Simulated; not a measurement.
# SnSeS (P3m1): reference runs

Aim: a first look at SnSeS with PBEsol, on the cell as given and on a disturbed one.

Program: an electronic-structure code. These are calculated values, not measurements. Logs are shortened: lines on timing, memory, paths and dates and some standing lists are left out, and cuts for length are marked.

## (1) The structure

Symmetry: P3m1, No. 156, trigonal system. Conventional cell: a = 3.760 Å, b = 3.760 Å, c = 6.364 Å, α = 90.00°, β = 90.00°, γ = 120.00°. Around Sn (site symmetry 3m) lie 3 S at 2.61 Å and 3 Se at 2.69 Å. Se (site symmetry 3m) is surrounded by 3 Sn at 2.69 Å. S (site symmetry 3m) has 3 Sn at 2.61 Å as nearest neighbours.

The cell comes from a database or a generator and needn't be the stable form of this composition.

## (2) Single point, PBEsol

input.yaml

```yaml
crystal:
  lattice:
    - [3.76020271, 0.0, 0.0]
    - [-1.880101355, 3.2564310702, 0.0]
    - [0.0, 0.0, 6.36402501]
  atoms:
    - { symbol: Sn, position: [0.3333333333, 0.6666666667, 0.00764606] }
    - { symbol: Se, position: [0.0, 0.0, 0.7577104] }
    - { symbol: S, position: [0.6666666667, 0.3333333333, 0.23464454] }
hamiltonian:
  xc: pbesol
  pseudopotentials: { kind: paw }
kpoints:
  mp_grid: { grid: [8, 8, 4] }
scf:
  occupations: { method: fermi_dirac, width: 0.05 }
output:
  forces: true
  stress: true
  eigenvalues: true
  write_density: true
  write_potential: true
  elf: true
  volumetric_format: npy
```

Potentials or basis: built-in PAW.

On the command line:

```console
> dft run input.yaml --threads 2 --pin off --max-ram 5632MiB --backend cpu --events-out ev --progress --plain --runs-dir out
```

Standard output:

```text
Warning: RAYON_NUM_THREADS=2 ignored (pool sized by the plan → 2); use --threads N
Engine: dft, x86_64-unknown-linux-gnu
Pseudopotentials: kind: paw
Pseudopotential: Sn, paw, valence charge 14, recommended cutoff 420 eV (normal), Sn.paw
Pseudopotential: Se, paw, valence charge 16, recommended cutoff 420 eV (normal), Se.paw
Pseudopotential: S, paw, valence charge 6, recommended cutoff 420 eV (normal), S.paw
Functional definition: PBEsol
  exchange = pbesol_x
  correlation = pbesol_c
Crystal: 3 atoms, lattice volume = 77.926 Å³
Basis set: ecut = 420 eV, 1533 PW (Γ), exchange–correlation on 54×54×90 points (8 copies of the dense FFT grid, shifted against one another)
Bands: 22, of which v1, the nominal top of the filled ones, is band 18 counted from 1 (17 counted from 0)
Symmetry: 6 space group operations
Space group: P3m1 (ITA 156), of the structure as read, at distance tolerance 4.3e-5 Å
k-points: 35 of 256 (time reversal used)
Non-local potential: Sn, projectors of the file, l = 0: 2, l = 1: 2, l = 2: 2, l = 3: 2
Non-local potential: Se, projectors of the file, l = 0: 2, l = 1: 2, l = 2: 3, l = 3: 1
Non-local potential: S, projectors of the file, l = 0: 2, l = 1: 2, l = 2: 2
PAW form: soft (Blöchl's): semilocal exchange-correlation on the pseudo side does not see the compensation charge
PAW frozen core: Sn, regenerated for the run's functional, and the local potential with it (the file was generated under x = pbe(κ = 0.804, μ = 0.2195149727645171), c = pbe(β = 0.06672455060314922))
PAW frozen core: Se, regenerated for the run's functional, and the local potential with it (the file was generated under x = pbe(κ = 0.804, μ = 0.2195149727645171), c = pbe(β = 0.06672455060314922))
PAW frozen core: S, regenerated for the run's functional, and the local potential with it (the file was generated under x = pbe(κ = 0.804, μ = 0.2195149727645171), c = pbe(β = 0.06672455060314922))
PAW one-centre angular grid: Sn, 590 points (default); XC on 64 Gauss nodes
PAW one-centre angular grid: Se, 590 points (default); XC on 64 Gauss nodes
PAW one-centre angular grid: S, 110 points (default); XC on 64 Gauss nodes
Initial density: superposition of atomic densities (neutral atoms: chi_scale 0, normalization atom), corrected by the library's trained network
Initial wavefunctions: pseudopotential atomic-orbital guess
Functional: x = pbesol(κ = 0.804, μ = 0.12345679012345678), c = pbesol(β = 0.046)
SCF iter   1: F=—  HF=-12259.984267 eV  |F-HF|=—  |Δ(HF+E_count)|=         —  Δρ=3.85e-3  dr2=2.17e-2  ethr=1.77e-3  ⟨swp⟩=6.2  Hψ=3805  notcnv=0
preconditioner: auto → Resta (q_TF=auto, 2.399 Å⁻¹)  ε∞=2.9  [insulator: Δε(μ)=0.948 eV  Ē_g=15.651 eV  σ=0.050 eV  W_gap=1.00  n_scr=22 (ndim 8)  ℏωp=21.4 eV  f_vac=0.101  D(μ)=0.00/eV (n_scr^D=0)  ε∞_Penn≈2.9]
SCF iter   2: F=—  HF=-12259.977360 eV  |F-HF|=—  |Δ(HF+E_count)|=   6.91e-3  Δρ=1.29e-3  dr2=1.31e-3  ethr=6.04e-5  ⟨swp⟩=2.1  Hψ=1263  notcnv=0
SCF iter   3: F=—  HF=-12259.977130 eV  |F-HF|=—  |Δ(HF+E_count)|=   2.30e-4  Δρ=5.08e-4  dr2=2.10e-4  ethr=3.64e-6  ⟨swp⟩=2.0  Hψ=1225  notcnv=0
SCF iter   4: F=—  HF=-12259.977173 eV  |F-HF|=—  |Δ(HF+E_count)|=   4.35e-5  Δρ=2.06e-4  dr2=3.30e-5  ethr=5.82e-7  ⟨swp⟩=2.0  Hψ=1363  notcnv=0
SCF iter   5: F=—  HF=-12259.977161 eV  |F-HF|=—  |Δ(HF+E_count)|=   1.21e-5  Δρ=5.03e-5  dr2=2.85e-6  ethr=9.16e-8  ⟨swp⟩=2.2  Hψ=1130  notcnv=0
SCF iter   6: F=—  HF=-12259.977163 eV  |F-HF|=—  |Δ(HF+E_count)|=   2.20e-6  Δρ=1.83e-5  dr2=3.22e-7  ethr=7.92e-9  ⟨swp⟩=2.0  Hψ=1400  notcnv=0
SCF iter   7: F=-12259.977164 eV  HF=-12259.977164 eV  |F-HF|=7.36e-8  |Δ(HF+E_count)|=   7.69e-7  Δρ=6.04e-6  dr2=5.04e-8  ethr=2.78e-10  ⟨swp⟩=10.5  Hψ=5423  notcnv=0
SCF 1 converged in 7 iterations: F = -12259.977164 eV  dr2 = 5.04e-8
SCF converged after 7 iterations
Free energy (F): -12259.977164 eV
Harris-Foulkes:  -12259.977164 eV  (|F-HF|=7.36e-8)
Internal energy: -12259.977155 eV  (E = F + TS)
E sigma→0 (E₀):  -12259.977160 eV
Entropy (-TS):   -0.000009 eV (-0.003 meV/atom)
Fermi energy:    6.826423 eV
--- Per-component energies (eV) ---
  E_band       = -528.399678
  E_kinetic    = 412.107365
  E_local      = -4409.032079  (includes V_loc(G=0)·N_el)
  E_nonlocal   = -592.830982
  E_hartree    = 2245.753042
  E_xc         = -576.619431
  E_vxc        = -280.093117  (∫ρ·V_xc dr)
  E_paw        = -6522.366808  (= ΣΔE_a)
  E_vpaw       = -150.063243  (= ΣTr[D̂ρ^β])
  E_aug_tail   = -0.000605  (compensation charges beyond the density's cutoff)
  E_ewald      = -2818.342898
  E_core_change = 1.355240  (= ΣΔE_core)
  E_smearing   = -0.000009  (= −TS)
  E_closure    = -0.000000  (closes the sum)
  Σ components = -12259.977164   (vs F -12259.977164, Δ=0.00e0)
--- Forces (eV/Å), atoms counted from 1 ---
  atom   1  Sn     0.00000000    -0.00000000    -0.00686829
  atom   2  Se     0.00000000    -0.00000000    -0.04363438
  atom   3  S      0.00000000     0.00000000     0.05053754
  max |Σ_I F_I| component: 3.49e-5 eV/Å
--- Stress (GPa, compression-positive) ---
       -1.007836       0.000000       0.000000
        0.000000      -1.007836       0.000000
        0.000000       0.000000      -0.137770
  P = ⅓ Tr σ = -0.7178 GPa (-7.178 kbar)
--- Band table (eV; the first three rows and the last of 35) ---
  k-point 0: bands = ["-40.2686", "-40.2686", "-40.2459", "-40.2459", "-40.2367", "-14.7013", "-14.7013", "-14.6646", "-14.6457", "-14.6457", "-7.3628", "-5.6393", "0.6190", "5.4073", "5.4073", "6.0254", "6.2905", "6.2905", "7.6077", "9.5281", "11.1761", "11.1761"]
  k-point 1: bands = ["-40.2686", "-40.2686", "-40.2459", "-40.2459", "-40.2367", "-14.7012", "-14.7012", "-14.6645", "-14.6457", "-14.6457", "-7.3177", "-5.7367", "0.9050", "5.2078", "5.3997", "5.3997", "6.3135", "6.3135", "8.2289", "9.5443", "11.0986", "11.0986"]
  k-point 2: bands = ["-40.2686", "-40.2686", "-40.2459", "-40.2459", "-40.2367", "-14.7012", "-14.7012", "-14.6645", "-14.6457", "-14.6457", "-7.2679", "-5.8369", "1.2483", "4.5489", "5.3925", "5.3925", "6.3364", "6.3364", "8.6367", "9.5549", "11.0239", "11.0239"]
  k-point 34: bands = ["-40.2683", "-40.2681", "-40.2461", "-40.2460", "-40.2363", "-14.7354", "-14.7057", "-14.6541", "-14.6351", "-14.6249", "-5.3364", "-5.1079", "-0.8546", "2.1417", "2.5154", "3.1951", "5.6657", "5.8847", "8.6210", "11.3286", "11.3579", "12.7310"]
```

Wall time 4.3 s (2 threads of Intel Xeon Platinum 8375C at 2.90GHz (Ice Lake), shared host); peak memory 0.44 GiB.

Results:

```
Free energy            : -12259.9772 eV
Pressure               : -0.7 GPa
Largest force          : 0.051 eV/Å
Band gap on the k mesh : 0.93 eV, indirect (least direct gap 1.32 eV)
```

Forces in eV/Å, atoms in the order of the input:
```
Sn   0.000  0.000 -0.007
Se   0.000  0.000 -0.044
S    0.000  0.000  0.051
```

Stress tensor (GPa, compression positive):
```
-1.01  0.00  0.00
 0.00 -1.01  0.00
 0.00  0.00 -0.14
```

Caveat: spin-orbit coupling is left out, which moves the levels of the heavy elements; this functional lacks dispersion, which binds the layers, so the pressure and a relaxed spacing across them are unreliable; the PAW data sets come from PBE, with cores solved anew for the run's functional, which leaves a small shift of forces and pressure.

## (3) Single point, PBEsol (atoms moved at random, drawn with an rms of 0.05 Å)

input.yaml

```yaml
crystal:
  lattice:
    - [3.76020271, 0.0, 0.0]
    - [-1.880101355, 3.2564310702, 0.0]
    - [0.0, 0.0, 6.36402501]
  atoms:
    - { symbol: Sn, position: [0.324922, 0.648838, 0.004995] }
    - { symbol: Se, position: [0.002577, 0.006415, 0.758038] }
    - { symbol: S, position: [0.659695, 0.32784, 0.234817] }
hamiltonian:
  xc: pbesol
  pseudopotentials: { kind: paw }
kpoints:
  mp_grid: { grid: [8, 8, 4] }
scf:
  occupations: { method: fermi_dirac, width: 0.05 }
output:
  forces: true
  stress: true
  eigenvalues: true
```

Potentials or basis: built-in PAW.

On the command line:

```console
> dft run input.yaml --threads 2 --pin off --max-ram 5632MiB --backend cpu --events-out ev --progress --plain --runs-dir out
```

Run time: 9.2 s. Hardware: 2 threads of Intel Xeon Platinum 8375C at 2.90GHz (Ice Lake), shared host; peak memory 0.56 GiB.

Results (log left out):

```yaml
Free_energy: -12259.9610 eV
Pressure: -0.6 GPa
Largest_force: 0.494 eV/Å
Band_gap_on_the_k_mesh: 0.87 eV, indirect (least direct gap 1.30 eV)
```

Forces in eV/Å, atoms in the order of the input:
```
Sn  -0.060  0.373  0.319
Se   0.001 -0.304 -0.241
S    0.059 -0.069 -0.078
```

Stress tensor (GPa, compression positive):
```
-1.14  0.00  0.16
 0.00 -0.63  0.73
 0.16  0.73  0.10
```

Levels at points of the mesh, in eV from the valence-band top:
| k point | band 16 | band 17 | band 18 | band 19 | band 20 | band 21 |
| --- | --- | --- | --- | --- | --- | --- |
| (0.00, 0.00, 0.00) | -0.36 | -0.22 | -0.04 | 1.26 | 3.15 | 4.75 |
| (0.00, 0.00, -0.50) | -0.87 | -0.18 | 0.00 | 2.30 | 3.15 | 4.61 |
| (0.00, -0.50, 0.00) | -2.55 | -0.93 | -0.35 | 1.12 | 3.97 | 5.57 |
| (0.00, -0.50, -0.50) | -2.09 | -0.78 | -0.55 | 0.95 | 4.33 | 5.10 |
| (-0.50, 0.00, 0.00) | -2.55 | -1.04 | -0.38 | 1.14 | 3.97 | 5.60 |
| (-0.50, 0.00, -0.50) | -2.02 | -0.76 | -0.58 | 0.87 | 4.24 | 5.04 |
| (-0.50, -0.50, 0.00) | -2.54 | -1.01 | -0.38 | 1.14 | 3.97 | 5.60 |
| (-0.50, -0.50, -0.50) | -2.05 | -0.77 | -0.58 | 0.90 | 4.26 | 5.07 |

Caveat: spin-orbit coupling is left out, which moves the levels of the heavy elements; the PAW data sets come from PBE, with cores solved anew for the run's functional, which leaves a small shift of forces and pressure. A k mesh can miss the band edges.
